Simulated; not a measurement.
# CO2 with fluorine replacing O: field gradients at two levels of theory

Cell: a supercell of CO2 (space group Pna2_1) built from a computed structure from the Materials Project (it need not be an observed phase), with the ions relaxed around the defect (PBE).

```xyz
24
Lattice="0.0000 3.7668 5.5833 10.9947 0.0000 5.5833 10.9947 3.7668 0.0000" Properties=species:S:1:pos:R:3 pbc="T T T"
C     6.7726    3.8123    6.0146
C    17.7968    3.9621    6.1877
C     4.0928    3.4176    3.3889
C    15.0829    3.3889    3.3038
C     9.6241    2.2614    3.4073
C    20.6279    5.9942    8.9733
C     1.4327    1.6105    0.5641
C    12.4105    5.3580    6.1093
O     6.0229    4.6573    5.6847
O    16.7789    4.2844    5.7096
O     5.0296    2.8279    3.0110
O    16.0226    6.6127    8.4496
O    10.5436    2.7662    2.8892
O    10.5438    2.7956    8.5063
O    11.4825    1.0796    5.7064
O    11.4756    4.7879    5.6965
F     7.8783    3.9450    6.7616
O    18.8178    3.6501    6.6669
O     3.1543    4.0064    3.7663
O    14.1404    3.9300    3.7367
O     8.7048    1.7564    3.9260
O    19.7144    5.4298    9.4370
O     2.3771    2.1416    1.0050
O    13.3453    5.9278    6.5205
```

Atom numbers follow the list; atoms alike are taken as one site, whose name carries the number of the first.

First run. Computed with an electronic-structure code: DFT, PBE, plane waves and PAW, scalar-relativistic, collinear spin, 420 eV cutoff, Γ-centred 3×3×3 k-points, Fermi–Dirac smearing 0.01 eV. Start moments as typed (μB): 1 on each F, none on the rest.

```tsv
site	atom	V_zz (10²¹ V/m²)	η	m (μB)
C1	1	-4.64	0.44	0.16
C2	2	-2.90	0.01	0.00
C3	3	-2.91	0.02	0.00
C4	4	-2.90	0.02	0.00
C5	5	-2.90	0.03	0.00
C6	6	-2.90	0.02	0.00
C7	7	-2.91	0.02	0.00
C8	8	-2.91	0.02	0.00
O9	9	-7.73	0.25	0.10
O10	10	7.10	0.02	0.00
O12	12	7.16	0.05	0.00
F	17	24.4	0.30	0.12
O19	19	7.17	0.03	0.00
O21	21	7.11	0.06	0.00
```

Second run. The same atoms and settings, except that the functional is r2SCAN and the cutoff is 500 eV.

(1) What does the second run give?

## Answers

(1) 

```csv
site,atom,V_zz,η,change of V_zz,m (μB)
C1,1,-4.82,0.49,-0.18,0.17
C2,2,-3.52,0.01,-0.62,0.00
C3,3,-3.53,0.02,-0.62,0.00
C4,4,-3.53,0.02,-0.63,0.00
C5,5,-3.53,0.02,-0.63,0.00
C6,6,-3.52,0.02,-0.62,0.00
C7,7,-3.53,0.02,-0.62,0.00
C8,8,-3.53,0.02,-0.62,0.00
O9,9,-8.64,0.20,-0.91,0.10
O10,10,7.68,0.02,+0.58,0.00
O12,12,7.74,0.05,+0.58,0.00
F,17,25.0,0.29,+0.56,0.12
O19,19,7.75,0.04,+0.58,0.00
O21,21,7.69,0.06,+0.58,0.00
```

The largest change of V_zz is on O9, from -7.73 to -8.64. In per cent, |V_zz| changes by +4 to +21 on C, +8 to +12 on O, +2 on F (all sites that start above 0.5). The table leaves out 10 of the 24 sites, with |V_zz| up to 7.72; their tensors move by 0.58 at most along any direction. The statements above cover all sites.

The defect repeats with the cell of 24 atoms, so it feels its images: sites between two images don't show the values beside a lone defect, and zeros or small values of η there can come from the images' arrangement. C and O carry a gradient in the pure host already, so the values there aren't the defect's effect alone. The run lost most of its start moments on F; a state with other moments may lie lower.
For the second run: The program didn't check the stability of this electronic state in full, so a lower one may lie near.

Of two timed runs behind this (inputs of 24 atoms), the shorter took 3 min of wall time and the longer 23 min, on 4 threads of Arm Neoverse V2. Launch command: `dft run input.yaml --threads 4 --pin off --max-ram 8192MiB --backend cpu --events-out ev --progress --plain --runs-dir out`. The machines were shared with other jobs. The program was a development build.
